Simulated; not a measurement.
# NiCl2: one geometry, two states

Aim: solve NiCl2 (a database structure at a slightly changed volume) from each of its saved states, at one geometry and mesh, and see which is lowest and how they differ.

Method: DFT, LDA, with U_eff = 5.34 eV on Ni d, plane waves, PAW.

### Step 1. The system as given

The structure is trigonal, space group R-3m (No. 166). The conventional cell has a = 3.475 Å, b = 3.475 Å, c = 17.361 Å, α = 90.00°, β = 90.00°, γ = 120.00°. Ni (site symmetry -3m) has 6 Cl at 2.42 Å as nearest neighbours. Around Cl (site symmetry 3m) lie 3 Ni at 2.42 Å.

Structure file:

```
CELL_PARAMETERS angstrom
0.00000 2.00639 11.57386
3.47515 0.00000 0.00000
0.00000 -2.00638 5.78693
ATOMIC_POSITIONS crystal
Ni 0.00000 0.00000 0.00000
Ni 0.50000 0.50000 0.00000
Cl 0.25510 0.00000 0.25510
Cl 0.75510 0.50000 0.25510
Cl 0.24490 0.50000 0.74490
Cl 0.74490 0.00000 0.74490
```

The states: A, Ni1 up, Ni2 up (collinear spin); B, Ni1 up, Ni2 down (collinear spin). Each run reads its own saved solution as saved_state.

### Step 2. State A: the run

Contents of input.yaml:

```yaml
crystal:
  lattice:
    - [0.0, 2.00638835, 11.57385916]
    - [3.47515099, 0.0, 0.0]
    - [0.0, -2.00637837, 5.78692958]
  atoms:
    - { symbol: Ni, position: [0.0, 0.0, 0.0] }
    - { symbol: Ni, position: [0.5, 0.5, 0.0] }
    - { symbol: Cl, position: [0.2551, 0.0, 0.2551] }
    - { symbol: Cl, position: [0.7551, 0.5, 0.2551] }
    - { symbol: Cl, position: [0.2449, 0.5, 0.7449] }
    - { symbol: Cl, position: [0.7449, 0.0, 0.7449] }
kpoints:
  mp_grid: { grid: [3, 5, 6], shift: [0, 0, 0] }
  band_path:
    path:
      - [0.0, 0.0, 0.0]
      - [1.0, 0.0, 0.5]
      - [1.0, 0.62659736, 0.5]
      - [0.31329874, 0.68670088, 0.18670116]
      - [0.50000067, 0.49999978, 1.6e-07]
      - [0.0, 0.0, 0.0]
      - [0.0, 0.68670088, 0.0]
      - [0.65664937, 0.65664912, 0.34335058]
      - [0.49999933, 0.49999978, 0.49999984]
      - [0.0, 0.0, 0.0]
    npoints: 6
magnetization:
  spin_polarized: true
scf:
  occupations: { method: fermi_dirac, width: 0.067 }
  lower_state_search: "off"
  max_iter: 200
hamiltonian:
  pseudopotentials: { kind: paw }
  xc: lda
  hubbard:
    projectors: all-electron-ortho-atomic
    sites: [{ species: Ni, l: d, u_eff: 5.34 }]
basis:
  ecutwfc: 420
  fft_grid_basis: typed
output:
  forces: true
  stress: true
  eigenvalues: true
  bader: true
  populations: true
  elf: true
  write_potential: true
  volumetric_format: npy
  dos:
    e_range: [-12, 8]
    de: 0.05
    projected: { site_lists: { Cl: [Cl], Ni: [Ni] } }
checkpoint:
  read: saved_state
```

### Step 4. State B: the run

Edit input.yaml of step 2 so:

```diff
@@ -6,4 +6,4 @@
   atoms:
-    - { symbol: Ni, position: [0.0, 0.0, 0.0] }
-    - { symbol: Ni, position: [0.5, 0.5, 0.0] }
+    - { symbol: Ni, position: [0.0, 0.0, 0.0], spin: 2.0 }
+    - { symbol: Ni, position: [0.5, 0.5, 0.0], spin: -2.0 }
     - { symbol: Cl, position: [0.2551, 0.0, 0.2551] }
@@ -14,15 +14,2 @@
   mp_grid: { grid: [3, 5, 6], shift: [0, 0, 0] }
-  band_path:
-    path:
-      - [0.0, 0.0, 0.0]
-      - [1.0, 0.0, 0.5]
-      - [1.0, 0.62659736, 0.5]
-      - [0.31329874, 0.68670088, 0.18670116]
-      - [0.50000067, 0.49999978, 1.6e-07]
-      - [0.0, 0.0, 0.0]
-      - [0.0, 0.68670088, 0.0]
-      - [0.65664937, 0.65664912, 0.34335058]
-      - [0.49999933, 0.49999978, 0.49999984]
-      - [0.0, 0.0, 0.0]
-    npoints: 6
 magnetization:
```

(Steps that only read results are left out.)

**Question.** What will these runs give? Wanted: for each run, free energy; largest site moment; size of the net moment; gap; pressure; largest force.

The runs gave:

```csv
state,free energy (meV/atom),largest site moment (μB),size of the net moment (μB/cell),gap (eV),pressure (GPa),largest force (eV/Å),SCF cycles
A,0.0,1.59,4.00,2.16,-5.3,0.68,9
B,4.6,1.60,0.00,2.19,-5.2,0.67,9
```

State A lies lowest, 4.6 meV per atom under state B. Every run converged, so convergence alone does not show that a state is the lowest.

Caveats: gaps of Fe, Co and Ni magnets come out low on these datasets.

Cost: of two timed runs behind this (inputs of 6 atoms), the shorter took 72 s of wall time and the longer 84 s, on one thread (processor not recorded). The program was a development build.
